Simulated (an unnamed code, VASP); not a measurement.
# Al36CuN36 (start site: Cu_i (void)): VASP beside the unnamed code, part 2 of 2

Wanted: the spread between two codes on one cell, functional and k mesh. Of the first pair: The structure shown is the start of the unnamed-code relaxation below; VASP solves that cell, so the two are compared at the walk's first step.

VASP 6.6.1 and the unnamed code.

So far: Starting point; the unnamed code: relaxation, r2SCAN; VASP: single point, r2SCAN, start cell, pair 1.

## Step 4: Comparison

Known differences besides the potentials themselves: VASP starts from the moments at which the unnamed code ended; VASP keeps PBE cores, the unnamed code makes them for the functional; fixed occupations in the unnamed code, narrow Gaussian smearing in VASP; the data sets hold 307 valence electrons in the unnamed code (on its PAW soft_1 files) and 299 in VASP; the cutoff is 500 eV in the unnamed code and 580 eV in VASP (PREC = Accurate, projectors in real space). Total energies have different zeros and are not compared.

Forces on 9 of the 73 atoms, those with the largest forces and the largest differences (eV/Å; atoms numbered as in POSCAR):

```csv
atom,"unnamed code x, y, z","VASP x, y, z"
Al17,"0.012, -1.682, -2.088","0.008, -1.691, -2.089"
Al21,"-1.017, 1.224, -2.140","-1.031, 1.239, -2.151"
Al33,"4.170, 1.275, -3.242","4.201, 1.289, -3.253"
Al34,"0.449, 2.889, 1.059","0.456, 2.885, 1.077"
N53,"0.534, -1.288, 1.475","0.532, -1.329, 1.484"
N54,"-2.015, -1.263, -0.163","-2.019, -1.269, -0.148"
N69,"0.962, 0.358, 2.058","1.002, 0.385, 2.078"
N70,"-1.545, 2.326, -1.574","-1.559, 2.340, -1.584"
Cu73,"-0.871, -0.842, 3.763","-0.912, -0.852, 3.776"
```

The forces differ by 9.7 meV/Å r.m.s., which is 1.0 % of the r.m.s. force of 0.985 eV/Å (both taken over all components). Moments aren't recorded for both runs of this pair, so they may hold unlike magnetic states.

## Step 5: unnamed code: relaxation, r2SCAN

This run makes the geometry at which the two programs are then compared.

The structure compared here is the end of the unnamed-code relaxation.

This is the run of step 2 again, met here at its other cell.

## Step 6: VASP: single point, r2SCAN, relaxed atoms in a fixed cell, pair 2

The same cell, functional and mesh now go to VASP, with its own data sets.

INCAR reads:

```
SYSTEM = Al36CuN36
PREC = Accurate
ENCUT = 580
EDIFF = 1E-06
NELM = 200
ISMEAR = 0
SIGMA = 0.01
LREAL = Auto
ALGO = Normal
METAGGA = R2SCAN
LASPH = .TRUE.
NBANDS = 200
ISPIN = 2
MAGMOM = 0 0 0 -0 0 0 0 -0 0 0 0 0 0 0 0 0 0.01 0 0 0 0.01 0 0 0 0 0 0 -0 0 0 0 0 0.01 0 0 0 -0 0 -0 0 0 0 0.01 0 -0 0 0 0.01 -0 0 0 0.01 0.03 0.06 -0 0 0.03 0 -0 0 0 0 0.01 0 -0 0.06 0.01 -0 0.03 0.05 -0 -0 0.03
LMAXMIX = 4
LORBIT = 11
LWAVE = .FALSE.
LCHARG = .FALSE.
ISIF = 2
ISYM = 0
NUPDOWN = 1
GGA_COMPAT = .FALSE.
LMIXTAU = .TRUE.
NCORE = 2
```

POSCAR reads:

```
Al36CuN36
1.0
    9.3195655422      0.0000000883      0.0000000000
   -4.6597828476      8.0709804676      0.0000000000
    0.0000000000      0.0000000000      9.9564777200
Al N Cu
36 36 1
Direct
    0.2224463620      0.1113244812      0.2491343781
    0.1116255282      0.2220839613      0.4984918128
    0.2222250171      0.1114746447      0.7510129588
    0.1110083177      0.2226728490      0.0003123578
    0.2211425660      0.4440888021      0.2472129175
    0.1115329558      0.5568187510      0.4984516795
    0.2187958197      0.4430288037      0.7507692375
    0.1108905196      0.5555863686      0.0002623862
    0.2223456796      0.7781953753      0.2490379577
    0.1154410751      0.8914296752      0.5015065742
    0.2222581003      0.7779262429      0.7509975028
    0.1112123140      0.8892512050      0.9995376743
    0.5554899136      0.1112947389      0.2490281401
    0.4423190866      0.2182472113      0.5015374604
    0.5557780297      0.1114642108      0.7510215058
    0.4444539574      0.2224461887      0.9995272130
    0.5574249999      0.4485813549      0.2415370570
    0.4297504790      0.5483679704      0.5094122685
    0.5544733129      0.4425193830      0.7496077390
    0.4418685757      0.5546067624      0.9939014460
    0.5575682354      0.7759968076      0.2414694528
    0.4424331718      0.8911343812      0.5013148660
    0.5544795055      0.7792140600      0.7495222992
    0.4443778704      0.8892716848      0.9996077747
    0.8895432100      0.1125394551      0.2471902869
    0.7768809589      0.2222551445      0.4984278060
    0.8906809779      0.1149299331      0.7507485039
    0.7780833359      0.2226941807      0.0002557318
    0.8894793458      0.4442891533      0.2471237958
    0.7848142552      0.5488531995      0.5093542281
    0.8906578739      0.4430118792      0.7507450721
    0.7790886437      0.5547142477      0.9939517750
    0.8851770393      0.7763647508      0.2415980591
    0.7852768642      0.9039362893      0.5093829699
    0.8911967307      0.7792712105      0.7495866836
    0.7790235589      0.8918136874      0.9939168653
    0.2223266320      0.1114032769      0.4401022713
    0.1114447954      0.2222004477      0.1905504747
    0.2218316257      0.1118832704      0.9407601483
    0.1115565602      0.2221486867      0.6888078402
    0.2187190784      0.4432901457      0.4390037131
    0.1113729225      0.5557758944      0.1904642555
    0.2187944744      0.4433219060      0.9382887281
    0.1115517284      0.5561516495      0.6887523021
    0.2222506081      0.7786347640      0.4400116941
    0.1112277803      0.8889186282      0.1896064992
    0.2217601416      0.7776653830      0.9407568029
    0.1133280525      0.8899697463      0.6917047696
    0.5550230757      0.1113387045      0.4400035546
    0.4448697682      0.2225167412      0.1896042579
    0.5559910740      0.1118349683      0.9407863415
    0.4436975653      0.2203691057      0.6917383850
    0.5501536439      0.4361113688      0.4481433071
    0.4348658015      0.5506870726      0.1802354263
    0.5549708700      0.4440233302      0.9386069884
    0.4422312286      0.5544871324      0.6950563367
    0.5512733126      0.7822671433      0.4480770481
    0.4447482058      0.8888655062      0.1897519373
    0.5548619958      0.7787626671      0.9385391148
    0.4436943116      0.8900577352      0.6915169136
    0.8903961904      0.1150205494      0.4389839224
    0.7779372978      0.2223753472      0.1904587335
    0.8903915976      0.1148769021      0.9382544133
    0.7775296528      0.2221900307      0.6887219279
    0.8901841597      0.4436018623      0.4389270852
    0.7828261392      0.5511406480      0.1803511731
    0.8902842735      0.4432834892      0.9382652101
    0.7791937920      0.5545486223      0.6949891300
    0.8976038044      0.7836681248      0.4481388575
    0.7828550904      0.8987651322      0.1802753939
    0.8896742115      0.7787951509      0.9385741392
    0.7792096166      0.8914952648      0.6950381565
    0.6667754112      0.6668680179      0.3902431149
```

KPOINTS reads:

```
Points of the shifted mesh
1
Reciprocal
 0.2500000000  0.2500000000  0.2500000000 1
```

The projector-augmented-wave data sets are Al, N and Cu (PBE family, release 64).

The run is started by

```sh
mpirun -np 8 vasp_std
```

Numbers of over 12 decimals in the logs are rounded to 6 here.

The program printed:

```text
[banner, memory and clock lines left out]
running    8 mpi-ranks, on    1 nodes
[...]
[... a notice as in an earlier step ...]

 LDA part: xc-table for (None), standard interpolation
 POSCAR, INCAR and KPOINTS ok, starting setup
[...]
entering main loop
       N       E                     dE             d eps       ncg     rms          rms(c)
DAV:   1     0.181779974986E+04    0.18178E+04   -0.14628E+05   800   0.156E+03
DAV:   2    -0.551682100569E+03   -0.23695E+04   -0.21888E+04   944   0.356E+02
DAV:   3    -0.840998070478E+03   -0.28932E+03   -0.28358E+03   992   0.138E+02
DAV:   4    -0.854575669422E+03   -0.13578E+02   -0.13509E+02  1216   0.352E+01
[...]
DAV:  24    -0.696596067648E+03    0.20328E-04   -0.13153E-04  1232   0.616E-02    0.687E-03
DAV:  25    -0.696596071004E+03   -0.33563E-05   -0.15503E-05  1184   0.169E-02    0.116E-02
DAV:  26    -0.696596070158E+03    0.84669E-06   -0.28068E-07   496   0.782E-03
   1 F= -.69659607E+03 E0= -.69659607E+03  d E =-.159385E-14  mag=     1.0000
```

Parts of OUTCAR (step 6):

```text
  FREE ENERGIE OF THE ION-ELECTRON SYSTEM (eV)
  ---------------------------------------------------
  free  energy   TOTEN  =      -696.5960701576 eV

  energy  without entropy=     -696.5960701576  energy(sigma->0) =     -696.59607016

 magnetization (x)
# of ion       s       p       d       tot
------------------------------------------
    1       -0.000   0.000   0.000   0.000
    2        0.000   0.000   0.000   0.000
    3       -0.000   0.000   0.000   0.000
    4       -0.000  -0.000   0.000  -0.000
    5        0.000   0.001   0.000   0.001
    6       -0.000   0.000   0.000   0.000
    7        0.000   0.001   0.000   0.001
    8       -0.000  -0.000   0.000  -0.000
    9       -0.000   0.000   0.000   0.000
   10        0.001   0.002   0.000   0.004
   11        0.000   0.000   0.000   0.000
   12        0.000   0.000   0.000   0.000
   13       -0.000   0.000   0.000   0.000
[...]
--------------------------------------------------
tot          0.171   0.427  -0.029   0.568
```

The run ends at a pressure of 3.57 GPa, with forces up to 0.068 eV/Å.

## Step 7: Side by side

What differs besides the data sets and the points named for the pairs above, as far as they apply: the data sets hold 307 valence electrons in the unnamed code (on its PAW soft_1 files) and 299 in VASP; site moments are counted in spheres of each program's own size. Total energies have different zeros and are not compared.

Both answers:

```
                             quantity  unnamed  VASP  difference
total moment, fixed by the input (μB)    1.00  1.00        0.00
                  moment on Cu73 (μB)    0.03  0.22       -0.19
                   moment on N54 (μB)    0.06  0.05        0.00
                   moment on N66 (μB)    0.06  0.05        0.00
                   moment on N70 (μB)    0.05  0.05        0.00
```

The largest component of a force difference here is 54 meV/Å. The two runs ended with unlike total or site moments, perhaps in different magnetic states; the other differences may follow from that, so they don't measure the programs' precision.

## Step 8: Results

```yaml
r_m_s_force_difference_single_point_r2scan_start_cell_pair_1: 0.99 % of the r.m.s. force
difference_in_moment_on_cu73_single_point_r2scan_relaxed_atoms_in_a_fixed_cell_pair_2: -0.19 μB
```

In words: The r.m.s. force difference is 0.99 % of the r.m.s. force (single point, r2SCAN, start cell, pair 1), within the 3 % picked in this series as the mark of a large difference. The data sets hold unlike numbers of valence electrons (307 in the unnamed code and 299 in VASP), so part of the differences may come from the potentials. The runs of the single point, r2SCAN, relaxed atoms in a fixed cell, pair 2 pair ended with unlike moments, so it says little about numerical agreement. What causes the difference of the single point, r2SCAN, relaxed atoms in a fixed cell, pair 2 pair stays open here. How closely two codes agree says nothing of how well the functional describes the real material.

[Lines on the potential files, build, host, timing and source positions are cut from VASP's logs without a mark.]

[Logs are printed without paths, hosts, clocks, repeated set-up lines and the standing remarks that a program may print on its own settings, such as how far it seeks lower states.]

[Hosts, paths, dates, database ids (printed as entryN), source tags and the programs' standing remarks are cut or masked in the printed files.]

[VASP runs that did not converge can be left out without a line of their own.]
